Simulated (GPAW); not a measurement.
Crystal: Zn.

```xyz
1
Lattice="0.0000 1.9648 1.9648 1.9648 0.0000 1.9648 1.9648 1.9648 0.0000" Properties=species:S:1:pos:R:3 pbc="T T T"
Zn    0.0000    0.0000    0.0000
```

This isn't the form of Zn at room conditions, which is hcp.

```yaml
Program: GPAW 26.7.0
Task: relaxation of cell and atoms
Functional: PBEsol
Dispersion: D4
Potentials_or_basis: PAW data sets generated in the run's folder for this functional
Cutoff: 600 eV
Basis: pw
k_mesh: 12 × 12 × 12
Occupations: fermi-dirac, width 0.05 eV
Spin: no spin polarisation
```

At the start: pressure -7.3 GPa; volume 15.17 Å³/atom.

How do energy, volume and symmetry change on relaxing?

Over 4 steps the energy falls by 36.2 meV/atom and the volume is 13.76 Å³/atom (-9.3 %); space group Fm-3m (No. 225, to 0.05 Å).

The path:
| step | energy change (eV) | largest force (eV/Å) | pressure (GPa) | volume (Å³) |
| --- | --- | --- | --- | --- |
| 1 | 0.0000 | 0.0000 | -7.26 | 15.17 |
| 2 | -0.0177 | 0.0000 | -5.51 | 14.73 |
| 3 | -0.0356 | 0.0000 | 1.28 | 13.56 |
| 4 | -0.0362 | 0.0000 | -0.15 | 13.76 |

Final structure:
```cif
data_structure
_symmetry_space_group_name_H-M 'P 1'
_symmetry_Int_Tables_number 1
_cell_length_a 2.6896
_cell_length_b 2.6896
_cell_length_c 2.6896
_cell_angle_alpha 60.000
_cell_angle_beta 60.000
_cell_angle_gamma 60.000
_cell_volume 13.76
loop_
_atom_site_label
_atom_site_type_symbol
_atom_site_fract_x
_atom_site_fract_y
_atom_site_fract_z
_atom_site_occupancy
Zn1 Zn 0.00000 0.00000 0.00000 1
```

Caveat: the real-space grid changes only in steps as the cell moves; pairwise dispersion overbinds metals, which lowers pressure and volume.

Cost: the PBEsol+D4 cell relaxation behind this took 40 s of wall time on one thread of Arm Neoverse V1. The host was shared with other jobs, which can slow a run.
